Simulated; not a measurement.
Theory: DFT PBE, scalar-relativistic, plane waves, PAW. Settings: cutoff 420 eV, Γ-centred meshes no coarser than 0.19 Å⁻¹ for metals and 0.3 Å⁻¹ for insulators (2π included), Gaussian smearing.

Temperature and zero-point effects are left out. Larger cells and other orderings weren't all tried, so the list isn't exhaustive. For metals, differences of a few meV/atom aren't resolved. No run is spin-polarised.

7 distinct structures were compared, and only named types are asked about.

**Question.** Which is lower for PRu, the cooperite (P on Pt sites) or the MnP (Ru on Mn sites) structure, and by how much?

**Answer.** The MnP (Ru on Mn sites) structure, by 341 meV/atom. It takes 13.6 Å³/atom against 17.8.

**Question.** Which is lower for PRu, the MnP (Ru on Mn sites) or the FeSi (B20) structure, and by how much?

**Answer.** The MnP (Ru on Mn sites) structure, by 197 meV/atom. It takes 13.6 Å³/atom against 13.1.

**Question.** Which is lower for PRu, the FeSi (B20) or the caesium chloride structure, and by how much?

**Answer.** The FeSi (B20) structure, by 158 meV/atom. It takes 13.1 Å³/atom against 12.8.

Time and hardware: 10 of the runs behind this (PBE cell relaxation; inputs of 2 to 8 atoms) took 21 s to 7.3 min of wall time each (median 1.8 min), on 1 to 2 threads of various Arm Neoverse and Intel Xeon processors (where recorded). Some hosts were shared with other jobs. The program was a development build.
